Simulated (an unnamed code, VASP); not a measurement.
Two plane-wave programs on CoO

```
Co O
1.0
     0.00000    2.02318    2.02318
     2.02318    0.00000    2.02318
     2.02318    2.02318    0.00000
Co O
1 1
Direct
  0.00000 0.00000 0.00000
  0.50000 0.50000 0.50000
```

Alike in both runs: task single point; functional PBE; k mesh 14 × 14 × 14; occupations gaussian, width 0.05 eV; no spin polarisation.

```csv
,VASP,unnamed code
version,VASP 6.6.1,unnamed code
potentials or method,"VASP PAW PBE potentials, release 64 (Co, O)","scalar-relativistic, plane waves, PAW"
plane-wave cutoff (eV),520,420
valence electrons in the cell,15,23
```

The unnamed code gave:

```
gap on the k mesh at the Fermi level (eV) : none
pressure (GPa)                            : 10.2
```

**Question.** Estimate VASP's values.

**Answer.** gap on the k mesh at the Fermi level (eV): none; pressure (GPa): 10.3.

A gap of «none» marks a metal or a gap that the smearing closes. The functional is the same, so the differences come from potentials, cutoffs and numerics. The two sets of potentials don't hold the same shells in valence.

Caveats: an odd number of electrons without spin polarisation forces a metal; a magnetic or distorted state may lie lower; the run has no spin polarisation; semilocal functionals often make such compounds metallic where correlation or magnetic order opens a gap, which also shifts bond lengths. Spin polarisation is off, so any magnetic state and its effect on volume and gap are missing.

Run times:

|  | VASP | unnamed code |
| --- | --- | --- |
| wall time | not given | 1.9 s |
| run on | 1 core | 1 thread |
| processor | Intel Xeon Platinum 8488C (Sapphire Rapids) | Intel Xeon Platinum 8259CL (Skylake/Cascade Lake) |
| launch command | `mpirun -np 1 vasp_std > vasp.out` | `dft run input.yaml --threads 1 --pin off --max-ram 2560MiB --backend cpu --events-out ev --progress --plain --runs-dir out` |

Each time is that of a single run on a host shared with other jobs, which can slow it. A time includes anything else that the run computed. The unnamed code was a development build. These times show the scale of the cost.
